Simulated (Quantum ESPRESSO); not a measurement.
Ti3AlN under changes of volume

One of the cells (13.956 Å³/atom); the others are scaled copies at fixed shape and fractional positions:

```
Ti Al N
1.0
     4.11701    0.00000    0.00000
     0.00000    4.11701    0.00000
     0.00000    0.00000    4.11701
Ti Al N
3 1 1
Direct
  0.00000 0.50000 0.50000
  0.50000 0.50000 0.00000
  0.50000 0.00000 0.50000
  0.00000 0.00000 0.00000
  0.50000 0.50000 0.50000
```

The cell comes from a database or a generator and needn't be the stable form of this composition.

- Program: Quantum ESPRESSO 7.5
- Functional: PBE
- Potentials or basis: SSSP 1.3 efficiency PBE
- Cutoff: 816 eV
- Density cutoff: 6531 eV
- k mesh: 7 × 7 × 7
- Occupations: fermi-dirac, width 0.05 eV
- Spin: no spin polarisation

```tsv
volume (Å³/atom)	energy over the lowest point (meV/atom)	pressure (GPa)
13.119	?	?
13.398	16.16	8.4
13.677	4.86	4.5
13.956	0.00	1.0
14.236	0.95	-2.1
14.515	7.13	-5.0
14.794	18.05	-7.6
```

Question: What does the run at 13.119 Å³/atom give?

Answer: Energy over the lowest point 34.58 meV/atom; pressure 12.7 GPa.

Worked out: A Birch-Murnaghan fit of order 3 (a polynomial in V^(-2/3)) to the other rows has its minimum at 14.05 Å³/atom with B0 = V·E''(V) = 162 GPa and B' = 4.2. It gives 34.59 meV/atom at 13.119 Å³/atom, against the run's 34.58, and -dE/dV = 12.8 GPa, against 12.7.

Energies are extrapolated to zero smearing.

Timing: 7 timed runs behind this (PBE single point; inputs of 5 atoms) took 63 to 84 s of wall time each (median 66 s), on one thread of Arm Neoverse V1. Launch command: `OMP_NUM_THREADS=1 pw.x -in pw.in > pw.out`. The hosts were shared with other jobs.
